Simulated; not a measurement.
Method: DFT PBE, scalar-relativistic, plane waves, PAW. All cells share a 420 eV cutoff and Γ-centred k meshes spaced at most 0.3 Å⁻¹ (0.19 for metals, 2π included).

Temperature and zero-point effects are left out. Only the structures computed here compete, so a lower one can exist. For metals, differences of a few meV/atom aren't resolved. Spin–orbit coupling is left out. No run is spin-polarised.

17 distinct structures were compared, and 5 of them are shown here.

**Question.** Order these relaxed structures of Tl by energy, lowest first, with the energy over the lowest of them.
A. Space group R-3m (No. 166), trigonal, a = 3.601 Å, c = 25.158 Å. Tl on Wyckoff site a (1 atom of the primitive cell) is coordinated by 12 Tl at 3.51–3.60 Å; Tl on Wyckoff site c (2 atoms of the primitive cell) has 12 Tl at 3.43–3.60 Å.
B. Space group I4_1/amd (No. 141), tetragonal, a = 6.299 Å, c = 3.359 Å. Around Tl lie 6 Tl at 3.26–3.36 Å.
C. Space group Fd-3m (No. 227), cubic, a = 7.110 Å. Around Tl lie 4 Tl at 3.08 Å.
D. Space group R-3m (No. 166), trigonal, a = 8.992 Å, c = 18.445 Å. Tl on Wyckoff site h (6 atoms of the primitive cell) has 6 Tl at 3.25–3.28 Å; Tl on Wyckoff site h (6 atoms of the primitive cell) is coordinated by 7 Tl at 3.25–3.46 Å (next Tl at 4.00 Å).
E. Space group P6_3/mmc (No. 194), hexagonal, a = 3.597 Å, c = 5.629 Å. Tl has 12 Tl at 3.50–3.60 Å.

**Answer.** E (0 meV/atom), A (15 meV/atom), B (97 meV/atom), D (127 meV/atom), C (380 meV/atom).

Run times: 36 of the runs behind this (PBE cell relaxation) needed 4.9 s to 24 min of wall time each (median 64 s), on 1 to 4 threads of various Arm Neoverse and Intel Xeon processors (where recorded). Some hosts were shared, so the times are rough. The program was a development build.
